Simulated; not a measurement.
# YbMn2Sb2 (P-3m1): a series of runs

The runs below take YbMn2Sb2 through single point, with PBEsol.

All numbers are computed with an electronic-structure code; they aren't measurements. Logs are shortened: lines on timing, memory, paths and dates and some standing lists are left out, and cuts for length are marked.

### 1 Starting point

Symmetry: P-3m1, No. 164, trigonal system. The conventional cell has a = 4.522 Å, b = 4.522 Å, c = 7.439 Å, α = 90.00°, β = 90.00°, γ = 120.00°. Yb (site symmetry -3m) is surrounded by 6 Sb at 3.25 Å. Sb (site symmetry 3m) is surrounded by 4 Mn at 2.68 to 2.76 Å. Mn (site symmetry 3m) has 4 Sb at 2.68 to 2.76 Å as nearest neighbours.

### 2 Single point, PBEsol, collinear spin, ferromagnetic start

Contents of input.yaml:

```yaml
crystal:
  lattice:
    - [4.522, 0.0, 0.0]
    - [-2.261, 3.9161668759, 0.0]
    - [0.0, 0.0, 7.439]
  atoms:
    - { symbol: Yb, position: [0.0, 0.0, 0.0], spin: 2.5 }
    - { symbol: Sb, position: [0.6666666667, 0.3333333333, 0.74] }
    - { symbol: Sb, position: [0.3333333333, 0.6666666667, 0.26] }
    - { symbol: Mn, position: [0.6666666667, 0.3333333333, 0.38], spin: 5.5 }
    - { symbol: Mn, position: [0.3333333333, 0.6666666667, 0.62], spin: 5.5 }
hamiltonian:
  xc: pbesol
  pseudopotentials: { kind: paw }
magnetization:
  spin_polarized: true
kpoints:
  mp_grid: { grid: [5, 5, 3] }
scf:
  occupations: { method: fermi_dirac, width: 0.05 }
output:
  forces: true
  stress: true
  eigenvalues: true
```

Potentials or basis: built-in PAW.

Started as:

```console
dft run input.yaml --threads 2 --pin off --max-ram 5632MiB --backend cpu --events-out ev --progress --plain --runs-dir out
```

Output:

```text
Warning: where an SCF of this run starts from atoms to list the orders of its open shells, Yb (site 0, from 0) starts with 0.44 μB on its 4f shell and 0.44 μB on its 5d shell, in the place of the 2.50 μB that the deck gives it: its open shells can hold no more by Hund's first rule. To start from spheres of the given moment, type scf.initial_density.shell_occupations: []
Warning: where an SCF of this run starts from atoms to list the orders of its open shells, Mn (sites 3, 4, from 0) starts with 5.00 μB on its 3d shell, in the place of the 5.50 μB that the deck gives it: its open shells can hold no more by Hund's first rule. To start from spheres of the given moment, type scf.initial_density.shell_occupations: []
Warning: RAYON_NUM_THREADS=2 ignored (pool sized by the plan → 2); use --threads N
Engine: dft, x86_64-unknown-linux-gnu
Pseudopotentials: kind: paw
Pseudopotential: Yb, paw, valence charge 24, recommended cutoff 420 eV (normal), Yb.paw
Pseudopotential: Sb, paw, valence charge 15, recommended cutoff 420 eV (normal), Sb.paw
Pseudopotential: Mn, paw, valence charge 15, recommended cutoff 420 eV (normal), Mn.paw
Functional definition: PBEsol
  exchange = pbesol_x
  correlation = pbesol_c
Crystal: 5 atoms, lattice volume = 131.737 Å³
Basis set: ecut = 420 eV, 2563 PW (Γ), exchange–correlation on 64×64×100 points (8 copies of the dense FFT grid, shifted against one another)
Bands: 59, of which v1, the nominal top of the filled ones, is band 42 counted from 1 (41 counted from 0)
Symmetry: 12 space group operations
Space group: P-3m1 (ITA 164), of the structure as read, at distance tolerance 5.1e-5 Å
Magnetic group: BNS 164.85 (UNI 1315), of the structure as read, at distance tolerance 5.1e-5 Å
k-points: 12 of 75
Non-local potential: Yb, projectors of the file, l = 0: 3, l = 1: 2, l = 2: 2, l = 3: 3
Non-local potential: Sb, projectors of the file, l = 0: 2, l = 1: 2, l = 2: 2, l = 3: 2
Non-local potential: Mn, projectors of the file, l = 0: 3, l = 1: 2, l = 2: 3, l = 3: 1
PAW form: soft (Blöchl's): semilocal exchange-correlation on the pseudo side does not see the compensation charge
PAW frozen core: Yb, regenerated for the run's functional, and the local potential with it (the file was generated under x = pbe(κ = 0.804, μ = 0.2195149727645171), c = pbe(β = 0.06672455060314922))
PAW frozen core: Sb, regenerated for the run's functional, and the local potential with it (the file was generated under x = pbe(κ = 0.804, μ = 0.2195149727645171), c = pbe(β = 0.06672455060314922))
[... 38 lines left out ...]
Spin contamination: 0.3043 ħ² per cell (⟨S²⟩ above its minimum at these occupations)
Per-site moments (μB) at R_I (Å): [(0.020355971886283502, 1.3402796532230294), (-0.028497022777737187, 1.1046915), (-0.02849702277773726, 1.1046915000000002), (3.8262178969466607, 1.1046915), (3.826217896946661, 1.1046915000000002)]
Free energy (F): -34230.389865 eV
Harris-Foulkes:  -34230.389865 eV  (|F-HF|=9.24e-10)
Internal energy: -34230.328491 eV  (E = F + TS)
E sigma→0 (E₀):  -34230.359178 eV
Entropy (-TS):   -0.061375 eV (-12.275 meV/atom)
Fermi energy:    10.321329 eV
--- Per-component energies (eV) ---
  E_band       = -941.339328
  E_kinetic    = 1370.662278
  E_local      = -14305.617276  (includes V_loc(G=0)·N_el)
  E_nonlocal   = 1789.117933
  E_hartree    = 6187.542798
  E_xc         = -656.871433
  E_vxc        = -678.523811  (∫ρ·V_xc dr)
  E_paw        = -18791.434562  (= ΣΔE_a)
  E_vpaw       = -1492.066683  (= ΣTr[D̂ρ^β])
  E_aug_tail   = -0.000021  (compensation charges beyond the density's cutoff)
  E_ewald      = -9825.860417
  E_core_change = 2.132209  (= ΣΔE_core)
  E_smearing   = -0.061375  (= −TS)
  E_closure    = 0.000000  (closes the sum)
  Σ components = -34230.389865   (vs F -34230.389865, Δ=0.00e0)
--- Forces (eV/Å), atoms counted from 1 ---
  atom   1  Yb     0.00000000     0.00000000     0.00000000
  atom   2  Sb     0.00000000     0.00000000     0.34189366
  atom   3  Sb     0.00000000     0.00000000    -0.34189366
  atom   4  Mn     0.00000000     0.00000000    -0.19646786
  atom   5  Mn     0.00000000     0.00000000     0.19646786
  max |Σ_I F_I| component: 9.25e-18 eV/Å
--- Stress (GPa, compression-positive) ---
       -5.126150       0.000000      -0.000000
        0.000000      -5.126150       0.000000
       -0.000000       0.000000      -3.066438
  P = ⅓ Tr σ = -4.4396 GPa (-44.396 kbar)
--- Band table (eV; the first three rows and the last of 24) ---
  k-point 0 ↑: bands = ["-70.7797", "-70.7768", "-41.2789", "-39.6872", "-39.6872", "-39.6747", "-39.6747", "-39.6168", "-39.6057", "-18.1218", "-18.1218", "-18.1211", "-18.1211", "-18.1145", "-18.1138", "-18.0935", "-18.0935", "-18.0924", "-18.0924", "-13.6580", "-13.6285", "-13.6285", "-0.2141", "0.9303", "5.4382", "6.6696", "6.6696", "6.7715", "6.7715", "6.8326", "7.5370", "7.5370", "7.8585", "8.0325", "8.0325", "9.8420", "9.8846", "9.8846", "9.9529", "9.9635", "9.9635", "9.9828", "9.9867", "9.9867", "11.4958", "11.6524", "11.6524", "11.9695", "12.3463", "12.3562", "12.8510", "12.8510", "13.7918", "13.7918", "14.8618", "14.8618", "16.1968", "17.1259", "18.2177"]
  k-point 1 ↑: bands = ["-70.7797", "-70.7768", "-41.2789", "-39.6872", "-39.6872", "-39.6747", "-39.6747", "-39.6168", "-39.6057", "-18.1225", "-18.1225", "-18.1204", "-18.1204", "-18.1147", "-18.1136", "-18.0932", "-18.0932", "-18.0926", "-18.0926", "-13.6580", "-13.6285", "-13.6285", "-0.0085", "0.6074", "5.7666", "6.6131", "6.6131", "6.8130", "6.8130", "6.9489", "7.5781", "7.5781", "7.8453", "8.0125", "8.0125", "9.7423", "9.8508", "9.8508", "9.9475", "9.9615", "9.9615", "9.9827", "10.1290", "10.2451", "10.2451", "11.0734", "11.0734", "12.0551", "12.5809", "12.9558", "12.9558", "13.9704", "14.2958", "14.2958", "15.2021", "15.2021", "15.3339", "16.6229", "16.8697"]
  k-point 2 ↑: bands = ["-70.7794", "-70.7770", "-41.2787", "-39.6876", "-39.6867", "-39.6760", "-39.6743", "-39.6156", "-39.6064", "-18.1224", "-18.1217", "-18.1213", "-18.1202", "-18.1139", "-18.1134", "-18.0937", "-18.0933", "-18.0925", "-18.0919", "-13.6542", "-13.6424", "-13.6315", "0.0644", "1.0280", "5.7630", "6.4137", "6.4957", "6.7262", "6.9205", "6.9586", "7.4759", "7.5283", "7.8021", "7.9680", "7.9783", "8.7856", "9.5089", "9.5876", "9.8775", "9.9012", "9.9559", "9.9624", "9.9649", "10.0185", "10.0624", "10.7863", "10.8262", "12.2538", "12.5879", "13.5815", "13.6505", "13.9177", "14.0769", "14.4062", "15.1636", "16.2064", "16.3902", "16.7320", "17.4656"]
  k-point 11 ↓: bands = ["-66.7102", "-66.7095", "-41.2761", "-35.6821", "-35.6799", "-35.6561", "-35.6461", "-35.6422", "-35.6372", "-18.1289", "-18.1276", "-18.1266", "-18.1260", "-18.1153", "-18.1153", "-18.1013", "-18.1007", "-18.1006", "-18.0997", "-13.6442", "-13.6300", "-13.6269", "1.0637", "1.2271", "6.1355", "6.4272", "7.3353", "7.7311", "8.2494", "8.3628", "9.9006", "9.9170", "9.9212", "9.9307", "9.9391", "9.9461", "9.9695", "10.1842", "10.4053", "10.5845", "10.6524", "11.1955", "11.3764", "11.5309", "11.6970", "11.9285", "12.3265", "13.4022", "13.9117", "14.1153", "14.4508", "14.8785", "15.2839", "15.7051", "16.3119", "16.7326", "17.4389", "18.2276", "18.9034"]
```

Wall time 14 s (2 threads of Intel Xeon Platinum 8259CL at 2.50GHz (Skylake/Cascade Lake), shared host); peak memory 0.62 GiB.

Results:

* Free energy: -34230.3899 eV
* Pressure: -4.4 GPa
* Largest force: 0.342 eV/Å
* Band gap on the k mesh: none (metal or under the smearing width)
* Net moment: 8.34 μB per cell
* Absolute moment: 8.63 μB per cell
* Site moments: Yb +0.02; Sb -0.03; Mn +3.83 μB

Forces in eV/Å, atoms in the order of the input:
```
Yb   0.000  0.000  0.000
Sb   0.000  0.000  0.342
Sb   0.000  0.000 -0.342
Mn   0.000  0.000 -0.196
Mn   0.000  0.000  0.196
```

Stress tensor (GPa, compression positive):
```
-5.13  0.00  0.00
 0.00 -5.13  0.00
 0.00  0.00 -3.07
```

Caveat: the magnetic or orbital state may not be the lowest; spin-orbit coupling is left out, which moves the levels of the heavy elements; without U or exact exchange the f levels are misplaced, which can shift volumes; only a ferromagnetic start was run, and an antiferromagnetic order may lie lower in energy; the PAW data sets come from PBE, with cores solved anew for the run's functional, which leaves a small shift of forces and pressure.

### 3 Single point, PBEsol, collinear spin, antiferromagnetic start

Changes to input.yaml since step 2:

```diff
@@ -9,3 +9,3 @@
     - { symbol: Sb, position: [0.3333333333, 0.6666666667, 0.26] }
-    - { symbol: Mn, position: [0.6666666667, 0.3333333333, 0.38], spin: 5.5 }
+    - { symbol: Mn, position: [0.6666666667, 0.3333333333, 0.38], spin: -5.5 }
     - { symbol: Mn, position: [0.3333333333, 0.6666666667, 0.62], spin: 5.5 }
@@ -24 +24,5 @@
   eigenvalues: true
+  write_density: true
+  write_potential: true
+  elf: true
+  volumetric_format: npy
```

Potentials or basis: built-in PAW.

Started as:

```console
dft run input.yaml --threads 2 --pin off --max-ram 5632MiB --backend cpu --events-out ev --progress --plain --runs-dir out
```

Output:

```text
Warning: where an SCF of this run starts from atoms to list the orders of its open shells, Yb (site 0, from 0) starts with 0.44 μB on its 4f shell and 0.44 μB on its 5d shell, in the place of the 2.50 μB that the deck gives it: its open shells can hold no more by Hund's first rule. To start from spheres of the given moment, type scf.initial_density.shell_occupations: []
Warning: where an SCF of this run starts from atoms to list the orders of its open shells, Mn (site 3, from 0) starts with -5.00 μB on its 3d shell, in the place of the -5.50 μB that the deck gives it: its open shells can hold no more by Hund's first rule. To start from spheres of the given moment, type scf.initial_density.shell_occupations: []
[... 96 lines left out ...]
  k-point 1 ↑: bands = ["-70.8489", "-66.7892", "-41.1866", "-39.7798", "-39.7798", "-39.6129", "-35.7382", "-35.7286", "-35.7286", "-18.0657", "-18.0657", "-18.0618", "-18.0618", "-18.0582", "-18.0479", "-18.0357", "-18.0357", "-18.0345", "-18.0345", "-13.5852", "-13.5487", "-13.5487", "0.1076", "0.7054", "6.0559", "6.7870", "6.7870", "7.2207", "7.3891", "7.3891", "8.7542", "8.7542", "9.0374", "9.9892", "9.9892", "10.0780", "10.0910", "10.0910", "10.1324", "10.1400", "10.3431", "10.3431", "11.2125", "11.2125", "11.4012", "12.3674", "12.3674", "12.5521", "13.0206", "13.2477", "13.2477", "14.2529", "14.6260", "14.6260", "15.5511", "15.5511", "15.7322", "16.8396", "17.2555"]
  k-point 2 ↑: bands = ["-70.8489", "-66.7892", "-41.1864", "-39.7799", "-39.7799", "-39.6128", "-35.7382", "-35.7288", "-35.7287", "-18.0659", "-18.0651", "-18.0625", "-18.0616", "-18.0577", "-18.0475", "-18.0361", "-18.0358", "-18.0345", "-18.0338", "-13.5814", "-13.5626", "-13.5517", "0.1768", "1.1184", "5.9564", "6.5771", "6.8916", "7.0570", "7.3718", "7.3916", "8.0122", "8.6042", "9.0779", "9.5573", "9.7953", "10.0722", "10.0959", "10.0960", "10.1180", "10.1280", "10.1796", "10.2009", "10.6158", "11.1676", "11.5971", "12.1148", "12.1578", "12.5968", "12.9373", "13.8523", "14.0547", "14.3126", "14.3238", "14.6210", "15.4821", "16.6431", "16.6951", "17.0966", "17.7313"]
  k-point 11 ↓: bands = ["-70.8489", "-66.7892", "-41.1860", "-39.7801", "-39.7800", "-39.6128", "-35.7381", "-35.7289", "-35.7288", "-18.0662", "-18.0646", "-18.0626", "-18.0615", "-18.0566", "-18.0465", "-18.0361", "-18.0355", "-18.0344", "-18.0335", "-13.5840", "-13.5731", "-13.5663", "1.0426", "1.2228", "5.7996", "6.1337", "6.8012", "7.1018", "7.3211", "7.4976", "7.7485", "7.9361", "8.3015", "8.7051", "8.9941", "10.0722", "10.0836", "10.0907", "10.0957", "10.0989", "10.1177", "10.1253", "10.7781", "10.9524", "11.1656", "11.4023", "11.6942", "13.0486", "13.5805", "13.8151", "14.1564", "14.6702", "15.0394", "15.4535", "16.1940", "16.4748", "17.2515", "17.9567", "18.5826"]
```

Run time: 22 s. Hardware: 2 threads of Intel Xeon Platinum 8259CL at 2.50GHz (Skylake/Cascade Lake), shared host; peak memory 0.61 GiB.

Results:

- Free energy: -34230.9484 eV
- Pressure: -5.1 GPa
- Largest force: 0.096 eV/Å
- Band gap on the k mesh: none (metal or under the smearing width)
- Net moment: 0.00 μB per cell
- Absolute moment: 8.58 μB per cell
- Site moments: Yb +0.00; Sb -0.00, +0.00; Mn -3.82, +3.82 μB

Forces in eV/Å, atoms in the order of the input:
```
Yb   0.000  0.000  0.000
Sb   0.000  0.000  0.067
Sb   0.000  0.000 -0.067
Mn   0.000  0.000  0.096
Mn   0.000  0.000 -0.096
```

Stress tensor (GPa, compression positive):
```
-4.97  0.00  0.00
 0.00 -4.97  0.00
 0.00  0.00 -5.31
```

Caveat: spin-orbit coupling is left out, which moves the levels of the heavy elements; without U or exact exchange the f levels are misplaced, which can shift volumes; the PAW data sets come from PBE, with cores solved anew for the run's functional, which leaves a small shift of forces and pressure. The state reached can hang on the start; a lower one may exist.
